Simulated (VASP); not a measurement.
CSO:

```
C S O
1.0
     2.96012    1.70903    1.89718
    -2.96012    1.70903    1.89718
     0.00000   -3.41805    1.89718
C S O
1 1 1
Direct
  0.79866 0.79866 0.79866
  0.53046 0.53046 0.53046
  0.00107 0.00107 0.00107
```

The cell comes from a database or a generator and needn't be the stable form of this composition.

The cell isn't the ideal one: a relaxed cell with its volume scaled by 0.94.

```yaml
Program: VASP 6.6.1
Task: relaxation of shape and atoms at fixed volume
Functional: rev-vdW-DF2
Potentials_or_basis: VASP PAW PBE potentials, release 64 (C, S, O)
Cutoff: 600 eV
k_mesh: 9 × 9 × 7
Occupations: gaussian, width 0.03 eV
Spin: no spin polarisation
```

At the start: pressure 5.7 GPa; volume 19.20 Å³/atom.

Question: Where does the relaxation end?

Answer: Over 21 steps the energy falls by 18.7 meV/atom; space group R3m (No. 160, to 0.05 Å).

Step by step:
| step | energy change (eV) | largest force (eV/Å) | pressure (GPa) |
| --- | --- | --- | --- |
| 1 | 0.0000 | 2.6016 | 5.68 |
| 2 | 1.6784 | 9.7957 | -19.11 |
| 3 | -0.0440 | 1.6861 | -0.12 |
| 4 | -0.0478 | 1.3392 | 0.81 |
| 5 | -0.0482 | 1.2104 | 1.14 |
| 6 | 0.1046 | 4.8222 | -1.65 |
| 7 | -0.0560 | 0.0674 | 0.42 |
| 8 | -0.0560 | 0.0730 | 0.45 |
| 9 | -0.0560 | 0.0797 | 0.47 |
| 10 | -0.0553 | 0.3537 | 1.11 |
| 11 | -0.0560 | 0.0130 | 0.57 |
| 12 | -0.0560 | 0.0421 | 0.54 |
| 13 | -0.0560 | 0.0129 | 0.55 |
| 14 | -0.0560 | 0.0194 | 0.53 |
| 15 | -0.0560 | 0.0322 | 0.51 |
| 16 | -0.0560 | 0.0308 | 0.50 |
| 17 | -0.0561 | 0.0292 | 0.51 |
| 18 | -0.0561 | 0.0244 | 0.51 |
| 19 | -0.0561 | 0.0152 | 0.53 |
| 20 | -0.0561 | 0.0119 | 0.55 |
| 21 | -0.0561 | 0.0098 | 0.54 |

Final structure:
```
C S O
1.0
     2.94580    1.70076    1.91567
    -2.94580    1.70076    1.91567
     0.00000   -3.40151    1.91567
C S O
1 1 1
Direct
  0.79885 0.79885 0.79885
  0.52786 0.52786 0.52786
  0.00349 0.00349 0.00349
```

Caveat: the standard files for N, O and F lose accuracy on very short bonds; the PAW data sets were made with another functional, which shifts forces and pressure a little.

The rev-vdW-DF2 relaxation behind this (3 atoms in its input) took 9.9 min on one MPI rank of AMD EPYC 9R45 (Zen 5). Command: `mpirun -np 1 vasp_std > vasp.out`. The host was shared, so the time is rough.
